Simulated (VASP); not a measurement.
Runs of VASP 6.6.1 on ZnPt. Symmetry: P4/mmm, No. 123, tetragonal system. Conventional cell: a = 2.864 Å, b = 2.864 Å, c = 3.510 Å, α = 90.00°, β = 90.00°, γ = 90.00°. Around Pt (site symmetry 4/mmm) lie 8 Zn at 2.68 Å and 4 Pt at 2.86 Å. Zn (site symmetry 4/mmm) has 8 Pt at 2.68 Å and 4 Zn at 2.86 Å as nearest neighbours. 

```csv
level,potentials or basis,other keys,pressure (GPa)
revPBE,"VASP PAW PBE potentials, release 64 (Pt, Zn)",-,5.9
LDA,"VASP PAW LDA potentials, release 64 (Pt, Zn)",-,-10.0
TPSS,"VASP PAW PBE potentials, release 64 (Pt, Zn)",-,(a)
SCAN,"VASP PAW PBE potentials, release 64 (Pt, Zn)",-,-8.6
RPBE,"VASP PAW PBE potentials, release 64 (Pt, Zn)",-,(b)
LDA,"VASP PAW LDA potentials, release 64 (Pt, Zn)",BMIX = 0.5; PREC = Normal,-10.0
PW91,"VASP PAW PBE potentials, release 64 (Pt, Zn)",-,4.0
```

Alike in all rows: task band structure; no spin polarisation; cell as given; k mesh 9 × 9 × 8; cutoff (eV) 520; smearing fermi-dirac 0.05 eV.

Estimate the missing entries.

(a) -2.5; (b) 7.1.

Caveats: the PAW data sets were made with another functional, which shifts forces and pressure a little (some runs).

Runs at the PBE level aren't shown here.

Wall time of the runs with 2 atoms in the input: LDA band structure (2 runs), 43 s to 2.1 min each; RPBE band structure, 2.1 min; PW91 band structure, 2.2 min; revPBE band structure, 2.2 min; TPSS band structure, 9.1 min; SCAN band structure, 9.4 min. They ran on one MPI rank of AMD EPYC 7571. This isn't a like-for-like benchmark. The hosts were shared with other jobs, which can slow a run.
